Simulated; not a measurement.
BeCd15Te16: frames of a relaxation, Be_Cd, charge +0, atoms relaxed at the host's cell

Level of theory: PBEsol, no spin polarisation, scalar-relativistic; plane waves to 420 eV (PAW set soft_2), k-mesh 2×2×2 shifted by half a step.

Positions in Å and forces in eV/Å; free energies count from the last frame.

```
32
Lattice="-6.491 6.491 -6.491 6.491 -6.491 -6.491 -6.491 -6.491 6.491" Properties=species:S:1:pos:R:3:forces:R:3 pbc="T T T" step=1 dE=0.834eV
Be   -3.246   -6.491    3.246    0.000    0.000    0.000
Cd   -9.737   -3.246    0.000    0.009    0.005   -0.005
Cd   -3.246    0.000   -3.246    0.000    0.000    0.000
Cd   -6.491   -3.246    3.246    0.005   -0.005    0.009
Cd   -3.246   -3.246    0.000    0.009   -0.005    0.005
Cd   -6.491   -6.491   -6.491    0.005    0.009   -0.005
Cd   -6.491    3.246   -3.246   -0.005   -0.005   -0.009
Cd   -3.246   -6.491   -3.246    0.000    0.000    0.000
Cd   -6.491    0.000    0.000   -0.005   -0.009   -0.005
Cd   -3.246   -9.737    0.000   -0.009    0.005    0.005
Cd    3.246   -6.491   -3.246    0.000    0.000    0.000
Cd   -6.491   -3.246   -3.246   -0.005    0.005    0.009
Cd   -3.246   -3.246   -6.491   -0.009   -0.005   -0.005
Cd   -6.491   -6.491    0.000    0.005   -0.009    0.005
Cd    0.000   -3.246   -3.246    0.005    0.005   -0.009
Cd    0.000   -6.491    0.000   -0.005    0.009    0.005
Te   -1.623   -8.114    1.623   -0.680    0.680    0.680
Te   -1.623    1.623   -8.114    0.007   -0.004    0.007
Te   -1.623   -1.623   -4.868   -0.004   -0.007   -0.007
Te   -4.868   -4.868    1.623    0.680   -0.680    0.680
Te   -1.623   -4.868   -1.623    0.007    0.007   -0.004
Te    1.623   -1.623   -1.623    0.680    0.680   -0.680
Te   -4.868    1.623   -4.868    0.004    0.007   -0.007
Te   -8.114   -1.623    1.623    0.007   -0.007    0.004
Te   -4.868   -1.623   -1.623    0.004   -0.007    0.007
Te   -1.623    1.623   -1.623   -0.004    0.007    0.007
Te   -1.623   -1.623    1.623    0.007    0.004   -0.007
Te   -4.868   -4.868   -4.868   -0.007    0.007    0.004
Te   -8.114    1.623   -1.623   -0.680   -0.680   -0.680
Te    1.623   -1.623   -8.114   -0.007   -0.007   -0.004
Te    1.623   -4.868   -4.868   -0.007   -0.004   -0.007
Te    1.623   -8.114   -1.623   -0.007    0.004    0.007
```

```
32
Lattice="-6.491 6.491 -6.491 6.491 -6.491 -6.491 -6.491 -6.491 6.491" Properties=species:S:1:pos:R:3:forces:R:3 pbc="T T T" step=2 dE=0.172eV
Be   -3.246   -6.491    3.246    0.000    0.000    0.000
Cd   -9.740   -3.233   -0.012   -0.071    0.097   -0.097
Cd   -3.246    0.000   -3.246    0.000    0.000    0.000
Cd   -6.479   -3.258    3.242    0.097   -0.097   -0.071
Cd   -3.249   -3.258    0.012   -0.071   -0.097    0.097
Cd   -6.479   -6.495   -6.503    0.097   -0.071   -0.097
Cd   -6.503    3.233   -3.242   -0.097   -0.097    0.071
Cd   -3.246   -6.491   -3.246    0.000    0.000    0.000
Cd   -6.503    0.004   -0.012   -0.097    0.071   -0.097
Cd   -3.242   -9.724    0.012    0.071    0.097    0.097
Cd    3.246   -6.491   -3.246    0.000    0.000    0.000
Cd   -6.503   -3.233   -3.249   -0.097    0.097   -0.071
Cd   -3.242   -3.258   -6.503    0.071   -0.097   -0.097
Cd   -6.479   -6.487    0.012    0.097    0.071    0.097
Cd    0.012   -3.233   -3.242    0.097    0.097    0.071
Cd   -0.012   -6.495    0.012   -0.097   -0.071    0.097
Te   -1.735   -8.001    1.735   -0.237    0.237    0.237
Te   -1.620    1.622   -8.111    0.050   -0.018    0.050
Te   -1.624   -1.625   -4.871   -0.018   -0.050   -0.050
Te   -4.756   -4.981    1.735    0.237   -0.237    0.237
Te   -1.620   -4.866   -1.624    0.050    0.050   -0.018
Te    1.735   -1.510   -1.735    0.237    0.237   -0.237
Te   -4.868    1.625   -4.871    0.018    0.050   -0.050
Te   -8.111   -1.625    1.624    0.050   -0.050    0.018
Te   -4.868   -1.625   -1.620    0.018   -0.050    0.050
Te   -1.624    1.625   -1.620   -0.018    0.050    0.050
Te   -1.620   -1.622    1.620    0.050    0.018   -0.050
Te   -4.871   -4.866   -4.868   -0.050    0.050    0.018
Te   -8.226    1.510   -1.735   -0.237   -0.237   -0.237
Te    1.620   -1.625   -8.115   -0.050   -0.050   -0.018
Te    1.620   -4.869   -4.871   -0.050   -0.018   -0.050
Te    1.620   -8.113   -1.620   -0.050    0.018    0.050
```

```
32
Lattice="-6.491 6.491 -6.491 6.491 -6.491 -6.491 -6.491 -6.491 6.491" Properties=species:S:1:pos:R:3:forces:R:3 pbc="T T T" step=5 dE=0.000eV
Be   -3.246   -6.491    3.246    0.000    0.000    0.000
Cd   -9.738   -3.184   -0.062    0.012    0.008   -0.008
Cd   -3.246    0.000   -3.246    0.000    0.000    0.000
Cd   -6.429   -3.307    3.244    0.008   -0.008    0.012
Cd   -3.247   -3.307    0.062    0.012   -0.008    0.008
Cd   -6.429   -6.493   -6.553    0.008    0.012   -0.008
Cd   -6.553    3.184   -3.244   -0.008   -0.008   -0.012
Cd   -3.246   -6.491   -3.246    0.000    0.000    0.000
Cd   -6.553    0.002   -0.062   -0.008   -0.012   -0.008
Cd   -3.244   -9.675    0.062   -0.012    0.008    0.008
Cd    3.246   -6.491   -3.246    0.000    0.000    0.000
Cd   -6.553   -3.184   -3.247   -0.008    0.008    0.012
Cd   -3.244   -3.307   -6.553   -0.012   -0.008   -0.008
Cd   -6.429   -6.489    0.062    0.008   -0.012    0.008
Cd    0.062   -3.184   -3.244    0.008    0.008   -0.012
Cd   -0.062   -6.493    0.062   -0.008    0.012    0.008
Te   -1.800   -7.937    1.800    0.010   -0.010   -0.010
Te   -1.595    1.608   -8.086   -0.004    0.001   -0.004
Te   -1.637   -1.650   -4.896    0.001    0.004    0.004
Te   -4.691   -5.045    1.800   -0.010    0.010   -0.010
Te   -1.595   -4.841   -1.637   -0.004   -0.004    0.001
Te    1.800   -1.446   -1.800   -0.010   -0.010    0.010
Te   -4.854    1.650   -4.896   -0.001   -0.004    0.004
Te   -8.086   -1.650    1.637   -0.004    0.004   -0.001
Te   -4.854   -1.650   -1.595   -0.001    0.004   -0.004
Te   -1.637    1.650   -1.595    0.001   -0.004   -0.004
Te   -1.595   -1.608    1.595   -0.004   -0.001    0.004
Te   -4.896   -4.841   -4.854    0.004   -0.004   -0.001
Te   -8.291    1.446   -1.800    0.010    0.010    0.010
Te    1.595   -1.650   -8.128    0.004    0.004    0.001
Te    1.595   -4.883   -4.896    0.004    0.001    0.004
Te    1.595   -8.099   -1.595    0.004   -0.001   -0.004
```

Timing: 4 timed runs behind this (inputs of 2 to 32 atoms) took 1.8 s to 1.7 min of wall time each, on 8 threads of Arm Neoverse V2. For example: PBEsol cell relaxation (2 atoms), 3.5 s; PBEsol single point (32 atoms), 17 s; PBEsol relaxation (32 atoms), 1.7 min. Launch command: `dft run input.yaml --threads 8 --pin off --max-ram 16384MiB --backend cpu --events-out ev --progress --plain --runs-dir out`. The times give a sense of scale, and aren't a controlled comparison. The machines were shared, and the program was a development build.
